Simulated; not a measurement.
# Ni$_{3}$Si: strain energy, fitted

Ni$_{3}$Si, Pm-3m, a = 3.506 Å. The structure is a COD entry; whether it is the stable form wasn't checked. The program: PBE, PAW, 420 eV, Γ-centred 14×14×14 mesh on 4 atoms, Gaussian smearing 0.10 eV; no spin polarisation. Series: biaxial strain in the a-b plane, c and atoms relaxed; x is the strain in per cent. y is the free energy over the unstrained cell, V0 = 10.776 Å³/atom.

| x (%) | y (meV/atom) |
| --- | --- |
| -4.5 | ? |
| -3.0 | 21.76 |
| -1.5 | 5.08 |
| 0.0 | 0.00 |
| 1.5 | 4.45 |
| 3.0 | 16.69 |
| 4.5 | 34.96 |

Q: Fit y = c2 x² + c3 x³ to the other rows, turn c2 into a modulus, and predict the missing energy.

A: Least squares on the rows shown. y = 2.1387 x² − 0.091961 x³. In eV per unit strain² c2 is 21.39; M is the biaxial modulus (E = M V0 ε²): 21.39 × 160.2 / (10.776) = 318 GPa. At x = -4.5 the fit asked for gives 51.69 meV/atom. The run gave 52.46 meV/atom, so the fit is 0.77 meV/atom too low, 1.5 % of the span of the series, against an rms of 0.05 meV/atom on the fitted rows. The row lies outside the fitted range. With a term in x⁴ added, a fit to the same known rows predicts 52.10 meV/atom, which recovers part of the miss; the known rows don't hold the rest.

Cost: 7 runs of about 9.9 core-minutes in all, on Arm Neoverse V2 (shared hosts).